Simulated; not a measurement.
# ZrO2: the band gap up the ladder of functionals

The task here is to estimate one member of a computed series from the others.

Program: an electronic-structure code. PAW datasets, plane waves. The values are computed, spin-unpolarised, and not measurements.

### The system as given

The cell was relaxed beforehand with r2SCAN.

Space group P2_1/c (No. 14), monoclinic; conventional cell a = 5.154 Å, b = 5.226 Å, c = 5.331 Å, β = 99.4°, 11.80 Å³ an atom. Near Zr stand 7 O at 2.05–2.27 Å; near O stand 3 Zr at 2.05–2.16 Å; near O stand 4 Zr at 2.15–2.27 Å.

Coordinates:

```cif
data_structure
_symmetry_space_group_name_H-M 'P 1'
_symmetry_Int_Tables_number 1
_cell_length_a 5.1539
_cell_length_b 5.2259
_cell_length_c 5.3308
_cell_angle_alpha 90.000
_cell_angle_beta 99.406
_cell_angle_gamma 90.000
_cell_volume 141.65
loop_
_atom_site_label
_atom_site_type_symbol
_atom_site_fract_x
_atom_site_fract_y
_atom_site_fract_z
_atom_site_occupancy
Zr1 Zr 0.72387 0.95788 0.79028 1
Zr2 Zr 0.72387 0.54212 0.29028 1
Zr3 Zr 0.27613 0.45788 0.70972 1
Zr4 Zr 0.27613 0.04212 0.20972 1
O1 O 0.06891 0.16702 0.84457 1
O2 O 0.06891 0.33298 0.34457 1
O3 O 0.55036 0.25729 0.02213 1
O4 O 0.44964 0.75729 0.47787 1
O5 O 0.55036 0.24271 0.52213 1
O6 O 0.44964 0.74271 0.97787 1
O7 O 0.93109 0.66702 0.65543 1
O8 O 0.93109 0.83298 0.15543 1
```

The first run:

input.yaml reads:

```yaml
crystal:
  lattice:
    - [5.1539127905, 0.0, 0.0012768311]
    - [0.0, 5.2259263121, 0.0]
    - [-0.8725451231, 0.0, 5.2588984896]
  atoms:
    - { symbol: Zr, position: [0.7238660806, 0.9578782072, 0.7902771902] }
    - { symbol: Zr, position: [0.7238660806, 0.5421217928, 0.2902771902] }
    - { symbol: Zr, position: [0.2761339194, 0.4578782072, 0.7097228098] }
    - { symbol: Zr, position: [0.2761339194, 0.0421217928, 0.2097228098] }
    - { symbol: O, position: [0.0689075297, 0.1670214238, 0.8445733067] }
    - { symbol: O, position: [0.0689075297, 0.3329785762, 0.3445733067] }
    - { symbol: O, position: [0.5503595772, 0.2572871336, 0.0221337729] }
    - { symbol: O, position: [0.4496404228, 0.7572871336, 0.4778662271] }
    - { symbol: O, position: [0.5503595772, 0.2427128664, 0.5221337729] }
    - { symbol: O, position: [0.4496404228, 0.7427128664, 0.9778662271] }
    - { symbol: O, position: [0.9310924703, 0.6670214238, 0.6554266933] }
    - { symbol: O, position: [0.9310924703, 0.8329785762, 0.1554266933] }
kpoints:
  mp_grid: { grid: [6, 6, 6] }
  band_path:
    path:
      - [0.0, 0.0, 0.0]
      - [-4.152134691555e-36, 0.5, -1.804859883584e-18]
      - [-3.256800741161e-20, 0.5, 0.5]
      - [-1.53123939054e-20, -2.758640512418e-34, 0.5]
      - [0.0, 0.0, 0.0]
      - [-0.5, -5.759807607366e-19, 0.5]
      - [-0.5, 0.5, 0.5]
      - [-4.152134691555e-36, 0.5, -1.804859883584e-18]
      - [-0.5, 0.5, -3.352502969321e-17]
      - [-0.5, -5.759807607366e-19, -1.585528146286e-17]
      - [0.0, 0.0, 0.0]
    npoints: 10
hamiltonian:
  xc: pbe
scf:
  occupations: { method: fermi_dirac, width: 0.02 }
  n_extra_bands: 7
output:
  forces: true
  stress: true
  eigenvalues: true
```

Steps of the session up to this table: PBE band path; r2SCAN; HSE06 at the same geometry; PBE+SOC at the same geometry.

One table of the session follows, with a row left open; its other results are not shown here.

```
  level  gap (eV)
    PBE      3.66
 r2SCAN      4.16
  HSE06         ?
PBE+SOC      3.66
```

Estimate the missing values for HSE06.

**Answer.** gap (eV): 5.21. In the column «gap (eV)» it is the highest.

Meshes: PBE 6×6×6, r2SCAN 6×6×6, HSE06 4×4×4, PBE+SOC 6×6×6

What this shows: PBE gives the least gap, 3.66 eV, and HSE06 the largest, 5.21 eV. Against HSE06, PBE is short by 1.55 eV, at 70 % of it, and r2SCAN 80 %. The calculation is for fixed nuclei; the measurement holds lattice motion too.

Limits of these values: Warnings in the runs' records: stress scf threshold loose, stress exchange threshold loose.

Timing: 4 timed runs behind this (inputs of 12 atoms) needed 32 s to 2.7 min of wall time each, on one NVIDIA H100 GPU, with 2 threads of AMD EPYC 7R13 (Zen 3). For example: PBE band structure, 32 s; r2SCAN single point, 32 s; HSE06 single point, 2.7 min. The times give a sense of scale, and aren't a controlled comparison. The hosts were shared, and the program was a development build.
